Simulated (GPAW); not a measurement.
# HfC (Fm-3m) in GPAW: settings compared, part 2 of 2

GPAW 26.7.0. The steps go on from the part before.

### Step 4. Single point, PBE+U (cell strained at random at fixed volume)

File run.py:

```python
from ase.dft.bandgap import bandgap
from ase.io import read, write
from ase.units import GPa
from gpaw import GPAW, PW

atoms = read('POSCAR')

calc = GPAW(mode=PW(650),
            xc='PBE',
            kpts={'size': (8, 8, 8), 'gamma': True},
            occupations={'name': 'fermi-dirac', 'width': 0.05},
            setups={'Hf': ':d,5.3'},
            nbands=18,
            maxiter=120,
            txt='gpaw.txt')
atoms.calc = calc
energy = atoms.get_potential_energy()
forces = atoms.get_forces()
stress = atoms.get_stress()
calc.write('gs.gpw')
write('result.traj', atoms)
print(f'Energy: {energy:.6f} eV')
print('Forces (eV/A):')
print(forces.round(4))
print('Stress (GPa):', (stress / GPa).round(3))
print('Fermi level:', round(calc.get_fermi_level(), 4), 'eV')
print(f'Gap: {bandgap(calc)[0]:.4f} eV, direct: {bandgap(calc, direct=True)[0]:.4f} eV')
```

File POSCAR:

```
HfC
1.0
    0.0174450000      2.3786050000      2.2834680000
    2.3080290000      0.0089040000      2.2920090000
    2.3181550000      2.3972710000     -0.0012210000
Hf C
1 1
Direct
    0.5000000000      0.5000000000      0.5000000000
    0.0000000000      0.0000000000      0.0000000000
```

Potentials or basis: GPAW PAW data sets (gpaw-data 1.2.1), pw.

The run is started by

```bash
> OMP_NUM_THREADS=1 python run.py
```

gpaw.txt:

```text
__  _  _
 | _ |_)|_||  |
 |__||  | ||/\| - 26.7.0

Input parameters:
  mode=PW(ecut=650.0),
  kpts=MonkhorstPack(size=(8, 8, 8), gamma=True),
  maxiter=120,
  nbands=18,
  occupations=Occupations(name='fermi-dirac', width=0.05),
  setups={'Hf': ':d,5.3'},
  xc=XC(name='PBE')

Diagonalizing LCAO Hamiltonian
Converting LCAO to pw mode

               Hf

       C

Atoms  # Å, Bohr magnetons
|   | symbol |        x |        y |        z |    initial magnetic moments |
|---|--------|----------|----------|----------|-----------------------------|
| 0 |     Hf | 2.321814 | 2.392390 | 2.287128 | ( 0.0000,  0.0000,  0.0000) |
| 1 |      C | 0.000000 | 0.000000 | 0.000000 | ( 0.0000,  0.0000,  0.0000) |

Unit cell  # Å
| periodic |        x |        y |         z |  lengths |    angles |
|----------|----------|----------|-----------|----------|-----------|
|      yes | 0.017445 | 2.378605 |  2.283468 | 3.297316 | 60.332984 |
|      yes | 2.308029 | 0.008904 |  2.292009 | 3.252750 | 58.533530 |
|      yes | 2.318155 | 2.397271 | -0.001221 | 3.334779 | 60.415510 |

Number of symmetries: 2
Symmetry operations  # r_c * U_cc + t_c -> r_c
|   | kind |            matrix            |
|---|------|------------------------------|
| 0 |  E   |  1, 0, 0,  0, 1, 0,  0, 0, 1 |
| 1 |  i   | -1, 0, 0,  0,-1, 0,  0, 0,-1 |

BZ-sampling:
  Number of BZ points: 512
  Number of IBZ points: 260

  Monkhorst-Pack size: [8, 8, 8]
  Monkhorst-Pack shift: [0.0625, 0.0625, 0.0625]

K-points  # in reciprocal-cell coordinates
|     |                                coordinates |     weight |
|-----|--------------------------------------------|------------|
|   0 | (  0.00000000,   0.00000000,   0.00000000) | 0.00195312 |
|   1 | (  0.00000000,   0.00000000,   0.12500000) | 0.00390625 |
|   2 | (  0.00000000,   0.00000000,   0.25000000) | 0.00390625 |
|   3 | (  0.00000000,   0.00000000,   0.37500000) | 0.00390625 |
|   4 | (  0.00000000,   0.00000000,   0.50000000) | 0.00195312 |
|   5 | (  0.00000000,   0.12500000,  -0.37500000) | 0.00390625 |
|   6 | (  0.00000000,   0.12500000,  -0.25000000) | 0.00390625 |
|   7 | (  0.00000000,   0.12500000,  -0.12500000) | 0.00390625 |
|   8 | (  0.00000000,   0.12500000,   0.00000000) | 0.00390625 |
|   9 | (  0.00000000,   0.12500000,   0.12500000) | 0.00390625 |
| ... |                                            |            |
| 259 | (  0.50000000,   0.50000000,   0.50000000) | 0.00195312 |

Plane wave coefficients: 968
Cutoff: 650.0 eV

Spin-components: 1 (collinear spins)
Bands:           18
Projectors:      11
Spin-degeneracy: 2
Datatype:        complex128

Parallelization:
  kpt:    1
  domain: 1
  band:   1

Density:
  Valence electrons: 16.0
  Components: 1
  Grid points: [20 20 20]
  Charge: 0.0  # |e|

Potential:
  Grid points: [20 20 20]

species:
  Hf:
    name:    Hafnium
    Z:       72.0
    valence: 12
    core:    60
    charge:  0.0  # [|e|]
    Hubbard: {U: 5.3,  # eV
              l: 2,
              scale: True}
    compensation charges:
      type: gauss
      rc: 0.41  # [Å]
      lmax: 2
    cutoffs:
      filter: 2.36  # [Å]
      core: 4.02  # [Å]
    projectors
    | kind |    occ | energy [eV] | rcut [Å] |
    |------|--------|-------------|----------|
    |   5s |  2.000 |     -66.831 |    1.397 |
    |   6s |  2.000 |      -5.097 |    1.397 |
    |   5p |  6.000 |     -35.599 |    1.307 |
    |   6p |  0.000 |      -1.401 |    1.307 |
    |   5d |  2.000 |      -2.699 |    1.334 |
    |    d |        |      24.513 |    1.334 |

    Using partial waves for Hf as LCAO basis

  C:
    name:    Carbon
    Z:       6.0
    valence: 4
    core:    2
    charge:  0.0  # [|e|]
    compensation charges:
      type: gauss
      rc: 0.20  # [Å]
      lmax: 2
    cutoffs:
      filter: 1.14  # [Å]
      core: 1.14  # [Å]
    projectors
    | kind |    occ | energy [eV] | rcut [Å] |
    |------|--------|-------------|----------|
    |   2s |  2.000 |     -13.751 |    0.635 |
    |   2p |  2.000 |      -5.284 |    0.635 |
    |    s |        |      13.461 |    0.635 |
    |    p |        |      21.927 |    0.635 |
    |    d |        |       0.000 |    0.635 |

    Using partial waves for C as LCAO basis

Reference energy: -410913.743391  # eV

eigensolver:
  PPCG
  Converge bands: occupied
  niter=2

density mixing:
  MSR1-Mixer
  Pratt-step length: 0.05
  Maximum mixing coefficient: 0.75
  Old densities: 10
  SVD Regularization: 0.005
  Good broyden scale: 1.0
  Trust region scale: 1.0
  Backstep threshold: 4.0
  History deletion threshold: 6.0
  Fourier metric: weight=20.0, sigma=0.015

occupation numbers:
  Fermi-Dirac:
    width: 0.0500  # eV

poisson solver:
  ecut: 5200.0  # eV

xc functional:
  name: PBE with 2 nearest neighbor stencil

convergence criteria:
- Maximum [total energy] change in last 3 cyles: 0.0005 eV / valence electron
- Maximum integral of absolute [dens]ity change: 0.0001 electrons / valence electron
- Maximum integral of absolute [eigenst]ate change: 4e-08 eV^2 / valence electron
maximum number of iterations: 120

SCF iterations
|iter     | |      energy | eigst |  dens |
|---------|-|-------------|-------|-------|
|iter:   1| |  -17.283118 | -0.28 |       |
|iter:   2| |  -16.417664 | -2.42 | -0.73 |
|iter:   3| |  -14.215876 | -1.26 | -0.78 |
|iter:   4| |  -14.252535 | -2.83 | -1.51 |
|iter:   5| |  -14.291976 | -3.00 | -1.76 |
|iter:   6| |  -14.294850 | -4.22 | -2.52 |
|iter:   7| |  -14.295505c| -5.04 | -3.01 |
|iter:   8| |  -14.295623c| -5.59 | -3.43 |
|iter:   9| |  -14.295624c| -7.88c| -4.43c|

Converged in 9 steps
Energy contributions relative to reference atoms: (reference = -410913.743391)

Energy contributions:
  Kinetic:          21.852513
  Coulomb:         -22.305598
  Zero:             -0.280532
  External:          0.000000
  Xc:              -13.561517
  Entropy:          -0.000978
  Spinorbit:         0.000000
  ----------------------------
  Free energy:     -14.296113
  Extrapolated:    -14.295624

dipole moment: (-9.212362, -9.492387, -9.074735)  # |e|*Ang

Fermi level: 11.855
Eigenvalues  # (at kpt = [0.000, 0.000, 0.000])
| band index |      eig [eV] | occ [0-2] |
|------------|---------------|-----------|
|          0 |       -50.649 |     2.000 |
|          1 |       -19.267 |     2.000 |
|          2 |       -19.202 |     2.000 |
|          3 |       -19.192 |     2.000 |
|          4 |        -0.957 |     2.000 |
|          5 |        12.475 |     0.000 |
|          6 |        12.652 |     0.000 |
|          7 |        12.694 |     0.000 |
|          8 |        13.988 |     0.000 |
|          9 |        14.452 |     0.000 |
|         10 |        14.537 |     0.000 |
|         11 |        15.194 |     0.000 |
|         12 |        15.544 |     0.000 |
|        ... |               |           |
|         17 |        36.393 |     0.000 |

No gap
No difference between direct/indirect transitions

Forces  # eV/Ang
|       x |       y |       z |
|---------|---------|---------|
| 0.00000 | 0.00000 | 0.00000 |  # Hf   0
| 0.00000 | 0.00000 | 0.00000 |  # C    1

Stress tensor  # eV/Ang^3
|         x |         y |         z |
|-----------|-----------|-----------|
| -0.163462 |  0.014035 |  0.004144 |
|  0.014035 | -0.068012 | -0.004866 |
|  0.004144 | -0.004866 | -0.186488 |

# Writing to gs.gpw (mode='')
```

It took 37 s on 1 thread of Intel Xeon 6975P-C (Granite Rapids), shared host; peak memory 0.26 GiB.

Results:

* Free energy: -14.2961 eV
* Pressure: 22.3 GPa
* Band gap on the k mesh: none (metal or under the smearing width)

Levels at points of the mesh, in eV from the Fermi level:
```
           k point  band 6  band 7  band 8  band 9  band 10  band 11
(0.00, 0.00, 0.00)    0.62    0.80    0.84    2.13     2.60     2.68
(0.00, 0.00, 0.50)   -6.45   -3.01   -2.87    5.82     6.52     6.71
(0.00, 0.50, 0.00)   -6.42   -3.04   -2.94    5.76     6.63     6.84
(0.00, 0.50, 0.50)   -3.12   -1.14   -0.61   -0.46     5.53     7.75
(0.50, 0.00, 0.00)   -6.40   -3.05   -3.01    5.72     6.72     6.82
(0.50, 0.00, 0.50)   -3.48   -1.09   -0.35   -0.30     5.41     7.68
(0.50, 0.50, 0.00)   -3.04   -1.15   -0.67   -0.49     5.62     7.71
(0.50, 0.50, 0.50)   -6.44   -3.00   -2.88    5.81     6.51     6.84
```

Caveat: the cutoff is short for stress and forces, so pressures can be off by a GPa or more; U without spin polarisation on a metal has little footing; the U is typed as a test and isn't derived for this compound. Spin-orbit coupling is left out, which matters for the levels of Hf.

### Step 5. Relaxation of cell and atoms, PBEsol

File run.py:

```python
from ase import Atoms
from ase.filters import FrechetCellFilter
from ase.io import write
from ase.optimize import BFGS
from gpaw import GPAW, PW, setup_paths

setup_paths.insert(0, '.')

atoms = Atoms(['Hf', 'C'],
              cell=[[0.0, 2.325, 2.325],
                    [2.325, 0.0, 2.325],
                    [2.325, 2.325, 0.0]],
              scaled_positions=[[0.5, 0.5, 0.5],
                                [0.0, 0.0, 0.0]],
              pbc=True)

calc = GPAW(mode=PW(800),
            xc='PBEsol',
            kpts={'size': (10, 10, 10), 'gamma': True},
            occupations={'name': 'fermi-dirac', 'width': 0.05},
            nbands=18,
            convergence={'density': 1e-05, 'forces': 0.0001},
            maxiter=150,
            txt='gpaw.txt')
atoms.calc = calc
opt = BFGS(FrechetCellFilter(atoms), trajectory='relax.traj', logfile='-')
done = opt.run(fmax=0.02, steps=60)
calc.write('gs.gpw')
write('result.traj', atoms)
print('Converged:', done)
print('Cell:', atoms.cell.cellpar().round(4))
print('Volume:', round(atoms.get_volume(), 4))
print(atoms.get_scaled_positions().round(5))
```

Potentials or basis: PAW data sets generated in the run's folder for this functional, pw.

The run is started by

```bash
> gpaw-setup -f PBEsol C Hf
> OMP_NUM_THREADS=1 python run.py
```

Wall time 1.9 min (1 thread of Intel Xeon Platinum 8259CL at 2.50GHz (Skylake/Cascade Lake), shared host); peak memory 0.23 GiB.

The run converged. Its results:

```yaml
Free_energy: -19.7069 eV
Relaxed_volume: 12.29 Å³/atom
Relaxed_cell: a = 3.264 Å, b = 3.264 Å, c = 3.264 Å, α = 60.00°, β = 60.00°, γ = 60.00°
Space_group_after_relaxing_to_0.05_Å: Fm-3m (No. 225)
Energy_gained_by_relaxing: 4.3 meV/atom
Ionic_steps: 3
Pressure_after_relaxing: 0.1 GPa
Band_gap_on_the_k_mesh: none (metal or under the smearing width)
```

The path:
```csv
step,energy change (eV),largest force (eV/Å),pressure (GPa),volume (Å³)
1,0.0000,0.0000,-5.31,25.14
2,-0.0057,0.0000,-3.20,24.91
3,-0.0085,0.0000,0.07,24.59
```

Final structure:
```
Hf C
1.0
     0.00000    2.30789    2.30789
     2.30789    0.00000    2.30789
     2.30789    2.30789    0.00000
Hf C
1 1
Direct
  0.50000 0.50000 0.50000
  0.00000 0.00000 0.00000
```

Levels at points of the mesh, in eV from the Fermi level:
| k point | band 5 | band 6 | band 7 | band 8 | band 9 | band 10 | band 11 | band 12 |
| --- | --- | --- | --- | --- | --- | --- | --- | --- |
| (0.00, 0.00, 0.00) | -12.41 | 1.03 | 1.03 | 1.03 | 1.31 | 1.31 | 1.31 | 3.39 |
| (0.50, 0.50, 0.00) | -10.49 | -2.62 | -1.93 | -0.08 | -0.08 | 5.38 | 6.83 | 6.83 |
| (0.50, 0.50, 0.50) | -8.51 | -6.29 | -3.09 | -3.09 | 5.37 | 5.37 | 5.86 | 6.63 |

Caveat: the real-space grid changes only in steps as the cell moves. Spin-orbit coupling is left out, which matters for the levels of Hf.

### Step 6. Relaxation of cell and atoms, PBEsol, target pressure 2 GPa, at which the enthalpy is minimised

Changes to run.py since step 5:

```diff
@@ -4,2 +4,3 @@
 from ase.optimize import BFGS
+from ase.units import GPa
 from gpaw import GPAW, PW, setup_paths
@@ -25,3 +26,3 @@
 atoms.calc = calc
-opt = BFGS(FrechetCellFilter(atoms), trajectory='relax.traj', logfile='-')
+opt = BFGS(FrechetCellFilter(atoms, scalar_pressure=2 * GPa), trajectory='relax.traj', logfile='-')
 done = opt.run(fmax=0.02, steps=60)
```

Potentials or basis: PAW data sets generated in the run's folder for this functional, pw.

The run is started by

```bash
> gpaw-setup -f PBEsol C Hf
> OMP_NUM_THREADS=1 python run.py
```

gpaw.txt:

```text
__  _  _
 | _ |_)|_||  |
 |__||  | ||/\| - 26.7.0

Input parameters:
  mode=PW(ecut=800.0),
  convergence={'density': 1e-05, 'forces': 0.0001},
  kpts=MonkhorstPack(size=(10, 10, 10), gamma=True),
  maxiter=150,
  nbands=18,
  occupations=Occupations(name='fermi-dirac', width=0.05),
  xc=XC(name='PBEsol')

Diagonalizing LCAO Hamiltonian
Converting LCAO to pw mode

               Hf

       C

Atoms  # Å, Bohr magnetons
|   | symbol |        x |        y |        z |    initial magnetic moments |
|---|--------|----------|----------|----------|-----------------------------|
| 0 |     Hf | 2.325000 | 2.325000 | 2.325000 | ( 0.0000,  0.0000,  0.0000) |
| 1 |      C | 0.000000 | 0.000000 | 0.000000 | ( 0.0000,  0.0000,  0.0000) |

Unit cell  # Å
| periodic |        x |        y |        z |  lengths |    angles |
|----------|----------|----------|----------|----------|-----------|
|      yes | 0.000000 | 2.325000 | 2.325000 | 3.288047 | 60.000000 |
|      yes | 2.325000 | 0.000000 | 2.325000 | 3.288047 | 60.000000 |
|      yes | 2.325000 | 2.325000 | 0.000000 | 3.288047 | 60.000000 |

Number of symmetries: 48
Symmetry operations  # r_c * U_cc + t_c -> r_c
|    | kind |            matrix            |
|----|------|------------------------------|
|  0 |  σ   |  1, 0, 0,  1, 0,-1,  1,-1, 0 |
|  1 |  C2  |  1, 0, 0,  1,-1, 0,  1, 0,-1 |
|  2 |  E   |  1, 0, 0,  0, 1, 0,  0, 0, 1 |
|  3 |  σ   |  1, 0, 0,  0, 0, 1,  0, 1, 0 |
|  4 |  C4  |  1, 0,-1,  1, 0, 0,  1,-1, 0 |
|  5 |  S6  |  1, 0,-1,  1,-1, 0,  1, 0, 0 |
|  6 |  σ   |  1, 0,-1,  0, 1,-1,  0, 0,-1 |
|  7 |  C3  |  1, 0,-1,  0, 0,-1,  0, 1,-1 |
|  8 |  S6  |  1,-1, 0,  1, 0, 0,  1, 0,-1 |
[... 173 lines left out ...]
SCF iterations
|iter     | |      energy | eigst |  dens |force |
|---------|-|-------------|-------|-------|------|
|iter:   1| |  -21.473770 | -0.35 |       |      |
|iter:   2| |  -20.921345 | -2.58 | -0.82 |      |
|iter:   3| |  -19.679130 | -1.55 | -0.89 |      |
|iter:   4| |  -19.689045 | -3.16 | -1.62 |      |
|iter:   5| |  -19.697109 | -3.19 | -1.84 |      |
|iter:   6| |  -19.697047 | -5.22 | -3.01 |      |
|iter:   7| |  -19.697049c| -6.62 | -3.64 |      |
|iter:   8| |  -19.697049c| -7.72c| -4.18 |      |
|iter:   9| |  -19.697049c| -9.31c| -5.38c|      |
|iter:  10| |  -19.697049c|-10.32c| -5.88c|-25.03c|

Converged in 10 steps
Energy contributions relative to reference atoms: (reference = -410785.337283)

Energy contributions:
  Kinetic:          17.387394
  Coulomb:         -18.362565
[... 276 lines left out ...]
  ----------------------------
  Free energy:     -19.705452
  Extrapolated:    -19.704094
[... 23 lines left out ...]
No gap
No difference between direct/indirect transitions

Stress tensor  # eV/Ang^3
|        x |        y |        z |
|----------|----------|----------|
| 0.014880 | 0.000000 | 0.000000 |
| 0.000000 | 0.014880 | 0.000000 |
| 0.000000 | 0.000000 | 0.014880 |

Forces  # eV/Ang
|        x |       y |       z |
|----------|---------|---------|
|  0.00000 | 0.00000 | 0.00000 |  # Hf   0
| -0.00000 | 0.00000 | 0.00000 |  # C    1

Interpolating wave functions to new cell

              Hf

       C

Atoms  # Å, Bohr magnetons
|   | symbol |        x |        y |        z |    initial magnetic moments |
|---|--------|----------|----------|----------|-----------------------------|
| 0 |     Hf | 2.301758 | 2.301758 | 2.301758 | ( 0.0000,  0.0000,  0.0000) |
| 1 |      C | 0.000000 | 0.000000 | 0.000000 | ( 0.0000,  0.0000,  0.0000) |

Unit cell  # Å
| periodic |         x |         y |        z |  lengths |    angles |
|----------|-----------|-----------|----------|----------|-----------|
|      yes | -0.000000 |  2.301758 | 2.301758 | 3.255178 | 60.000000 |
|      yes |  2.301758 | -0.000000 | 2.301758 | 3.255178 | 60.000000 |
|      yes |  2.301758 |  2.301758 | 0.000000 | 3.255178 | 60.000000 |

Number of symmetries: 48
Symmetry operations  # r_c * U_cc + t_c -> r_c
|    | kind |            matrix            |
|----|------|------------------------------|
|  0 |  σ   |  1, 0, 0,  1, 0,-1,  1,-1, 0 |
|  1 |  C2  |  1, 0, 0,  1,-1, 0,  1, 0,-1 |
|  2 |  E   |  1, 0, 0,  0, 1, 0,  0, 0, 1 |
|  3 |  σ   |  1, 0, 0,  0, 0, 1,  0, 1, 0 |
|  4 |  C4  |  1, 0,-1,  1, 0, 0,  1,-1, 0 |
|  5 |  S6  |  1, 0,-1,  1,-1, 0,  1, 0, 0 |
|  6 |  σ   |  1, 0,-1,  0, 1,-1,  0, 0,-1 |
|  7 |  C3  |  1, 0,-1,  0, 0,-1,  0, 1,-1 |
|  8 |  S6  |  1,-1, 0,  1, 0, 0,  1, 0,-1 |
[... 173 lines left out ...]
SCF iterations
|iter     | |      energy | eigst |  dens |force |
|---------|-|-------------|-------|-------|------|
|iter:   1| |  -19.709663 | -1.43 |       |      |
|iter:   2| |  -19.708730 | -4.58 | -2.11 |      |
|iter:   3| |  -19.703785c| -3.47 | -2.14 |      |
|iter:   4| |  -19.703913c| -4.87 | -2.96 |      |
|iter:   5| |  -19.703979c| -6.11 | -3.49 |      |
|iter:   6| |  -19.703980c| -7.71c| -4.64 |      |
|iter:   7| |  -19.703979c| -7.62c| -4.65 |      |
|iter:   8| |  -19.703979c| -7.96c| -5.29c|      |
|iter:   9| |  -19.703979c| -9.34c| -6.09c|-25.03c|

Converged in 9 steps
Energy contributions relative to reference atoms: (reference = -410785.337283)

Energy contributions:
  Kinetic:          22.785524
  Coulomb:         -22.859852
  Zero:             -0.397947
  External:          0.000000
  Xc:              -19.230374
  Entropy:          -0.002661
  Spinorbit:         0.000000
  ----------------------------
  Free energy:     -19.705310
  Extrapolated:    -19.703979
[... 23 lines left out ...]
No gap
No difference between direct/indirect transitions

Stress tensor  # eV/Ang^3
|         x |         y |         z |
|-----------|-----------|-----------|
| -0.013340 |  0.000000 | -0.000000 |
|  0.000000 | -0.013340 |  0.000000 |
| -0.000000 |  0.000000 | -0.013340 |

Forces  # eV/Ang
|        x |        y |       z |
|----------|----------|---------|
| -0.00000 | -0.00000 | 0.00000 |  # Hf   0
|  0.00000 |  0.00000 | 0.00000 |  # C    1

# Writing to gs.gpw (mode='')
```

It took 1.7 min on 1 thread of Intel Xeon Platinum 8259CL at 2.50GHz (Skylake/Cascade Lake), shared host; peak memory 0.23 GiB.

What came out:

* Free energy: -19.7053 eV
* Relaxed volume: 12.19 Å³/atom
* Relaxed cell: a = 3.255 Å, b = 3.255 Å, c = 3.255 Å, α = 60.00°, β = 60.00°, γ = 60.00°
* Space group after relaxing (to 0.05 Å): Fm-3m (No. 225)
* Energy change on relaxing (the enthalpy is what falls): -3.5 meV/atom
* Ionic steps: 3
* Pressure after relaxing: 2.1 GPa
* Band gap on the k mesh: none (metal or under the smearing width)

Step by step:
```csv
step,energy change (eV),largest force (eV/Å),pressure (GPa),volume (Å³)
1,0.0000,0.0000,-5.31,25.14
2,-0.0070,0.0000,-2.38,24.83
3,-0.0069,0.0000,2.14,24.39
```

Final structure:
```
Hf C
1.0
     0.00000    2.30176    2.30176
     2.30176    0.00000    2.30176
     2.30176    2.30176    0.00000
Hf C
1 1
Direct
  0.50000 0.50000 0.50000
  0.00000 0.00000 0.00000
```

Caveat: the real-space grid changes only in steps as the cell moves. The run has no spin-orbit coupling, so splittings on Hf are missing.

### Step 7. Overview

| task | level | potentials or basis | U | cell | k mesh | cutoff (eV) | maxiter | convergence | optimizer | fmax | max steps | gap on the mesh (eV) | pressure (GPa) |
| --- | --- | --- | --- | --- | --- | --- | --- | --- | --- | --- | --- | --- | --- |
| single point | PBE | GPAW PAW data sets (gpaw-data 1.2.1), pw | - | as given | 8 × 8 × 8 | 650 | 120 | default | - | - | - | none | 1.4 |
| single point | PBE+U | GPAW PAW data sets (gpaw-data 1.2.1), pw | Hf d U = 5.3 eV | cell strained at random at fixed volume | 8 × 8 × 8 | 650 | 120 | default | - | - | - | none | 22.3 |
| relaxation of cell and atoms | PBEsol | PAW data sets generated in the run's folder for this functional, pw | - | relaxed | 10 × 10 × 10 | 800 | 150 | density=1e-05 forces=0.0001 | BFGS | 0.02 eV/Å | 60 | none | 0.1 |
| relaxation of cell and atoms | PBEsol | PAW data sets generated in the run's folder for this functional, pw | - | relaxed to 2 GPa | 10 × 10 × 10 | 800 | 150 | density=1e-05 forces=0.0001 | BFGS | 0.02 eV/Å | 60 | none | 2.1 |

Alike in all rows: no spin polarisation; smearing fermi-dirac 0.05 eV.

Caveats: the cutoff is short for stress and forces, so pressures can be off by a GPa or more (some runs); the real-space grid changes only in steps as the cell moves (some runs); U without spin polarisation on a metal has little footing (some runs); the U is typed as a test and isn't derived for this compound (some runs).

Total energies depend on the potentials used, so only differences within one code and one set of settings carry meaning.
